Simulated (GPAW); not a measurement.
Write an ASE script for GPAW 26.7.0 that does the following.

```yaml
Task: equation of state
Functional: r2SCAN
Dispersion: D3(BJ)
Potentials_or_basis: GPAW PAW data sets (gpaw-data 1.2.1)
Cutoff: 600 eV
Basis: pw
k_mesh: 7 × 7 × 7
Occupations: fermi-dirac, width 0.05 eV
Spin: no spin polarisation
Maxiter: 150
Eos_scales: "[0.94, 0.96, 0.98, 1.0, 1.02, 1.04, 1.06]"
```

The structure of TiPd lies in TiPd.cif:

```cif
data_TiPd
_cell_length_a 3.18000000
_cell_length_b 3.18000000
_cell_length_c 3.18000000
_cell_angle_alpha 90.00000000
_cell_angle_beta 90.00000000
_cell_angle_gamma 90.00000000
_space_group_name_H-M_alt 'P1'
_space_group_name_Hall 'P 1'
_space_group_IT_number 1
loop_
_space_group_symop_operation_xyz
'x,y,z'
loop_
_atom_site_label
_atom_site_type_symbol
_atom_site_symmetry_multiplicity
_atom_site_Wyckoff_symbol
_atom_site_fract_x
_atom_site_fract_y
_atom_site_fract_z
_atom_site_occupancy
Pd1 Pd 1 a 0.0000000000 0.0000000000 0.0000000000 1
Ti1 Ti 1 a 0.5000000000 0.5000000000 0.5000000000 1
```

One way to write it, as run:

run.py

```python
from ase.calculators.mixing import SumCalculator
from ase.eos import EquationOfState
from ase.io import Trajectory, read
from ase.units import GPa
from dftd3.ase import DFTD3
from gpaw import GPAW, PW

atoms = read('TiPd.cif')

traj = Trajectory('eos.traj', 'w')
volumes, energies = [], []
for x in [0.94, 0.96, 0.98, 1.0, 1.02, 1.04, 1.06]:
    a = atoms.copy()
    a.set_cell(atoms.cell * x**(1 / 3), scale_atoms=True)
    calc = GPAW(mode=PW(600),
                xc='MGGA_X_R2SCAN+MGGA_C_R2SCAN',
                kpts={'size': (7, 7, 7), 'gamma': True},
                occupations={'name': 'fermi-dirac', 'width': 0.05},
                nbands=27,
                convergence={'density': 1e-05, 'energy': 1e-05},
                maxiter=150,
                txt=f'eos-{x:.2f}.txt')
    a.calc = SumCalculator([calc, DFTD3(method='r2scan', damping='d3bj')])
    energies.append(a.get_potential_energy())
    volumes.append(a.get_volume())
    p = -a.get_stress()[:3].mean() / GPa
    calc.write(f'eos-{x:.2f}.gpw')
    traj.write(a)
    print(f'{x:.2f} {volumes[-1]:10.4f} A^3 {energies[-1]:14.6f} eV {p:9.3f} GPa', flush=True)

v0, e0, B = EquationOfState(volumes, energies, eos='birchmurnaghan').fit()
print(f'V0 = {v0:.4f} A^3, E0 = {e0:.6f} eV, B0 = {B / GPa:.2f} GPa')
```

Potentials or basis: GPAW PAW data sets (gpaw-data 1.2.1), pw.

Launch:

```sh
$ OMP_NUM_THREADS=1 python run.py
```

Results of the run:

```json
{
  "Equilibrium volume": "15.50 Å³/atom (rough: see the caveat)",
  "Bulk modulus": "171 GPa (rough)"
}
```

Caveat: the PAW data sets were made with another functional, which shifts forces and pressure a little.

It took 3.8 min on 1 thread of Arm Neoverse V2, on a shared host, peak memory 0.93 GiB.
